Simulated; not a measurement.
Comparing structures of LiTaO3

Computed with DFT PBE, scalar-relativistic, plane waves, PAW. Settings: cutoff 420 eV, Γ-centred meshes no coarser than 0.19 Å⁻¹ for metals and 0.3 Å⁻¹ for insulators (2π included), Gaussian smearing.

All energies are static (0 K, no zero-point motion). Larger cells and other orderings weren't all tried, so the list isn't exhaustive. Spin–orbit coupling is left out.  Against the elements the lowest lies at -2.71 eV/atom.

4 of the 5 relaxed structures, chosen for unlike contacts. Contacts of a pair count up to 1.25 times its shortest distance.

| cell | type or group | contacts | shortest Li–O (Å) | V (Å³/atom) | gap on mesh (eV) |
| --- | --- | --- | --- | --- | --- |
| A | P6_3mc | Li: 2 Li + 6 Ta + 6 O; Ta: 6 Li + 8 Ta + 3 O; O: 2 Li + 1 Ta | 2.03 | 13.46 | 2.54 |
| B | Cmcm | Li: 2 Li + 6 Ta + 4 O; Ta: 6 Li + 2 Ta + 5 O; O: 1.3 Li + 1.7 Ta | 2.00 | 14.41 | 3.75 |
| C | Amm2 | Li: 6 Ta + 1 O; Ta: 6 Li + 6 Ta + 6 O; O: 0.3 Li + 2 Ta | 1.93 | 12.55 | 2.81 |
| D | R3c | Li: 7 Ta + 6 O; Ta: 7 Li + 6 Ta + 6 O; O: 2 Li + 2 Ta | 2.07 | 10.83 | 3.79 |

Ewald sums with the formal charges Li +1, Ta +5, O -2 on these cells give, over the lowest: C 0.00, D 0.01, B 1.47, A 2.63 eV/atom.

**Question.** Does density functional theory give the same order, and if not, why?

**Answer.** It gives D (R3c) 0, C (Amm2) 90, B (Cmcm) 141, A (P6_3mc) 593 meV/atom. Electrostatics alone would pick C (Amm2); the model leaves out short-range repulsion and covalency, which must decide here.

Cost: 11 of the runs behind this took 3.3 s to 6.6 min of wall time each (median 59 s), on 1 to 4 threads of Arm Neoverse V1 or Intel Xeon Platinum 8488C (Sapphire Rapids), where recorded. For example: PBE cell relaxation (7 runs), 4.7 s to 6.6 min each on 1 to 4 threads; PBE relaxation (2 atoms), 87 s on one thread. The times give a sense of scale, and aren't a controlled comparison. Some hosts were shared, and the program was a development build.
